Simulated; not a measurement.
Runs of the program on SiRu. Symmetry: P2_13, No. 198, cubic system. Conventional cell: a = 4.709 Å, b = 4.709 Å, c = 4.709 Å, α = 90.00°, β = 90.00°, γ = 90.00°. Around Ru (site symmetry 3) lie 7 Si at 2.38 to 2.70 Å. Si (site symmetry 3) is surrounded by 7 Ru at 2.38 to 2.70 Å. The cell comes from a database or a generator and needn't be the stable form of this composition.

```tsv
task	level	cutoff (eV)	basis error allowed	gap on the mesh (eV)	pressure (GPa)	largest force (eV/Å)
single point	PBEsol	289	0.001 eV/atom	0.27	-2.4	(b)
band structure	PBE	266	0.002 eV/atom	0.27	4.3	0.10
band structure	LDA	266	0.002 eV/atom	0.26	(a)	0.09
band structure	PBEsol	266	0.002 eV/atom	0.27	-2.4	0.04
```

Alike in all rows: potentials or basis all-electron LAPW, scalar-relativistic; no spin polarisation; cell as given; k mesh 6 × 6 × 6; smearing fermi-dirac 0.05 eV.

Task: Fill in the values left out.

Result: (a) -6.8; (b) 0.05.

A k mesh can miss the band edges, and the runs leave out spin-orbit coupling on Ru.

Not every run made on this cell is shown here.

Wall time of the runs with 8 atoms in the input: PBEsol single point, 58 s; PBEsol band structure, 73 s; PBE band structure, 77 s; LDA band structure, 79 s. They ran on 4 threads of Arm Neoverse V2 or Intel Xeon at 2.5 GHz (Skylake/Cascade Lake). This isn't a like-for-like benchmark. The hosts were shared, and the program was a development build.
